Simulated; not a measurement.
## MnAu: the effect of fixed moment

The system is MnAu.

```
CELL_PARAMETERS angstrom
3.20776 0.00000 0.00000
0.00000 3.20776 0.00000
0.00000 0.00000 3.20776
ATOMIC_POSITIONS crystal
Au 0.00000 0.00000 0.00000
Mn 0.50000 0.50000 0.50000
```

The cell comes from a database or a generator and needn't be the stable form of this composition.

Alike in all runs:

```yaml
Program: an electronic-structure code
Task: single point
Functional: PBEsol
Potentials_or_basis: built-in PAW
Cutoff: "420 eV (not typed: the program's choice for these potentials)"
k_mesh: 7 × 7 × 7
Occupations: fermi-dirac, width 0.05 eV
```

**Question.** One run gave: energy over the lowest run 182.2 meV/atom; pressure 1.6 GPa. Which fixed moment did it use?
A. 8
B. 4
C. 5
D. 0
E. 2

**Answer.** C.

| fixed moment | spin | starting moments | energy over the lowest run (meV/atom) | pressure (GPa) |
| --- | --- | --- | --- | --- |
| 0 | collinear spin, program default start | - | 751.5 | -24.7 |
| 1 | collinear spin, ferromagnetic start | [0.0, 1.0] μB | 703.1 | -22.9 |
| 2 | collinear spin, ferromagnetic start | [0.0, 2.0] μB | 512.6 | -19.1 |
| 3 | collinear spin, ferromagnetic start | [0.0, 3.0] μB | 209.9 | -13.4 |
| 4 | collinear spin, ferromagnetic start | [0.0, 4.0] μB | 0.0 | -7.0 |
| 5 | collinear spin, ferromagnetic start | [0.0, 5.0] μB | 182.2 | 1.6 |
| 6 | collinear spin, ferromagnetic start | [0.0, 6.0] μB | 970.6 | 13.1 |
| 8 | collinear spin, ferromagnetic start | [0.0, 8.0] μB | 4648.5 | 51.6 |

Caveats: the total moment is fixed, so each spin has its own Fermi level; the PAW data sets come from PBE, with cores solved anew for the run's functional, which leaves a small shift of forces and pressure; the thresholds are loose for stress; the pressure on the cell as given is tens of GPa (some runs).

Cost: 8 timed runs behind this (PBEsol single point; inputs of 2 atoms) took 1.3 to 1.9 s of wall time each (median 1.7 s), on 2 threads of Intel Xeon Platinum 8375C (Ice Lake). Launch command: `dft run input.yaml --threads 2 --pin off --max-ram 5632MiB --backend cpu --events-out ev --progress --plain --runs-dir out`. The hosts were shared, so the times are rough. The program was a development build.
